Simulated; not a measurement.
**TiPd3: do energies and stresses tell the same story?**

Method: DFT r2SCAN, scalar-relativistic, plane waves, PAW.

Plane waves to 500 eV, a k mesh through Γ of 12×12×12 on the computed 4-atom cell and Gaussian smearing (0.10 eV); no spin polarisation.

Relaxed cell: Pm-3m, a = 3.893 Å, b = 3.893 Å, c = 3.893 Å, α = 90.00°, β = 90.00°, γ = 90.00°, 4 atoms in the primitive cell. Whether it is the stable form of this composition wasn't checked.

Energies at zero smearing and pressures from the stress tensor, at volumes with shape and atoms relaxed:
```tsv
V (Å³/atom)	E − E(first) (meV/atom)	P (GPa)
13.864	0.00	14.32
14.306	-28.40	6.51
14.749	-37.10	0.00
15.191	-29.32	-5.43
15.634	-7.84	-9.95
```

Q: Check P = −dE/dV between neighbouring volumes, and get the bulk modulus from the pressures alone.

A: With 1 eV/Å³ = 160.2 GPa:
```
middle V (Å³/atom)  −ΔE/ΔV (GPa) mean P (GPa)
            14.085        10.285        10.416
            14.528         3.148         3.257
            14.970        -2.816        -2.715
            15.413        -7.776        -7.690
```

The two differ by 0.13 GPa at most. The mean of two end pressures misses the average over a step by about ΔV² P″/12, up to 0.12 GPa here; with that taken off 0.02 GPa remains. Around V = 14.749 Å³/atom, the two neighbours give B = −V ΔP/ΔV = 14.749 × 11.94 / 0.885 = 199.1 GPa, against B0 = 198.1 GPa from the Birch–Murnaghan fit of the energies.

Cost: 6 runs of about 4.5 core-minutes in all, on Intel Xeon Platinum 8259CL (Skylake/Cascade Lake) (shared hosts).